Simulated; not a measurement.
A plane-wave DFT run (scalar-relativistic PAW potentials unless the input names others): input and command.

```yaml
crystal:
  lattice:
    - [1.4322848, 0.0, 0.0]
    - [0.0, 1.4322848, 0.0]
    - [0.0, 0.0, 1.49196333]
  atoms:
    - { symbol: Al, position: [0.0, 0.0, 0.0] }
    - { symbol: Co, position: [0.5, 0.5, 0.5] }
basis:
  ecutwfc: 420
kpoints:
  mp_grid: { grid: [16, 16, 16] }
hamiltonian:
  xc: pbesol
scf:
  occupations: { method: gaussian, width: 0.15 }
  max_iter: 60
output:
  forces: true
  eigenvalues: true
  stress: true
```

```bash
dft run input.yaml --threads 1 --pin off --max-ram 2560MiB --backend cpu --events-out ev --progress --plain --runs-dir out
```

Abridged log:
```
Pseudopotentials: kind: paw
Pseudopotential: Al, paw, valence charge 3, recommended cutoff 420 eV (normal)
Pseudopotential: Co, paw, valence charge 17, recommended cutoff 420 eV (normal)
Functional definition: PBEsol
Crystal: 2 atoms, lattice volume = 3.061 Å³
Basis set: ecut = 420 eV, 65 PW (Γ), exchange–correlation on 20×20×20 points (8 copies of the dense FFT grid, shifted against one another)
Bands: 14, of which v1, the nominal top of the filled ones, is band 10 counted from 1 (9 counted from 0)
Symmetry: 16 space group operations
Space group: P4/mmm (ITA 123), of the structure as read, at distance tolerance 1.5e-5 Å
k-points: 405 of 4096
Initial density: superposition of atomic densities (neutral atoms: chi_scale 0, normalization atom), corrected by the library's trained network
Initial wavefunctions: pseudopotential atomic-orbital guess
Functional: x = pbesol(κ = 0.804, μ = 0.12345679), c = pbesol(β = 0.046)
SCF iter   1: F=—  HF=-5236.875333 eV  |F-HF|=—  |Δ(HF+E_count)|=         —  Δρ=2.37e0  dr2=4.30e1  ethr=1.77e-3  ⟨swp⟩=11.3  Hψ=53966  notcnv=0
SCF iter   2: F=—  HF=-5344.950373 eV  |F-HF|=—  |Δ(HF+E_count)|=    1.08e2  Δρ=8.31e-1  dr2=3.98e0  ethr=1.77e-3  ⟨swp⟩=8.7  Hψ=36867  notcnv=0  defer=157
SCF iter   3: F=—  HF=-5394.239734 eV  |F-HF|=—  |Δ(HF+E_count)|=    4.93e1  Δρ=5.64e-1  dr2=3.24e0  ethr=1.77e-3  ⟨swp⟩=9.3  Hψ=34243  notcnv=0  defer=167
SCF iter   4: F=—  HF=-5391.749789 eV  |F-HF|=—  |Δ(HF+E_count)|=    2.49e0  Δρ=4.22e-2  dr2=7.05e-3  ethr=1.77e-3  ⟨swp⟩=7.4  Hψ=26638  notcnv=0  defer=150
SCF iter   5: F=—  HF=-5391.716095 eV  |F-HF|=—  |Δ(HF+E_count)|=   3.37e-2  Δρ=3.38e-2  dr2=1.09e-2  ethr=3.53e-5  ⟨swp⟩=6.7  Hψ=25127  notcnv=0  defer=131
SCF iter   6: F=—  HF=-5391.703533 eV  |F-HF|=—  |Δ(HF+E_count)|=   1.26e-2  Δρ=5.38e-3  dr2=2.63e-4  ethr=3.53e-5  ⟨swp⟩=3.6  Hψ=14855  notcnv=0  defer=127
SCF iter   7: F=—  HF=-5391.703376 eV  |F-HF|=—  |Δ(HF+E_count)|=   1.57e-4  Δρ=7.03e-4  dr2=6.06e-6  ethr=1.32e-6  ⟨swp⟩=5.4  Hψ=16804  notcnv=0  defer=126
SCF iter   8: F=—  HF=-5391.703309 eV  |F-HF|=—  |Δ(HF+E_count)|=   6.69e-5  Δρ=1.26e-4  dr2=1.11e-7  ethr=3.03e-8  ⟨swp⟩=5.5  Hψ=16803  notcnv=0  defer=125
SCF iter   9: F=-5391.703309 eV  HF=-5391.703309 eV  |F-HF|=1.73e-9  |Δ(HF+E_count)|=   1.00e-7  Δρ=2.54e-5  dr2=6.12e-9  ethr=5.00e-10  ⟨swp⟩=29.5  Hψ=87810  notcnv=0
Error: refused after 9 iterations: one_centre_occupation = 6.03e0 (threshold 2.00e0); read on the Al atom at site 0 (counted from 0), in its partial waves of l = 2. The loop had accepted its state. The figure is how many electrons the atom's PAW partial-wave expansion lays in one spin orbital inside its sphere. Of a state that the partial waves describe, at an atom whose sphere does not reach far into another's, it is at most what a level can hold: about one, and more with the corrected tetrahedra; the threshold leaves room over one. Most likely the run has filled a ghost state, a level that t ...
```

Q: The run was meant for a cell not far from equilibrium. Find the fault.

A: The fault is a lattice far too small (lattice vectors times 0.529). Setting it back cures it. The SCF loop closed, but the program refused the state that it reached. A reference run of the cell with lattice vectors 2.7066 0.0000 0.0000; 0.0000 2.7066 0.0000; 0.0000 0.0000 2.8194 Å and the atoms in their places converged with pressure 20.08 GPa, largest force 0.000 eV/Å, no gap on the mesh.

It took 6.4 s on 1 thread of Intel(R) Xeon(R) Platinum 8375C CPU @ 2.90GHz (Ice Lake), on a shared host, peak memory 0.33 GiB.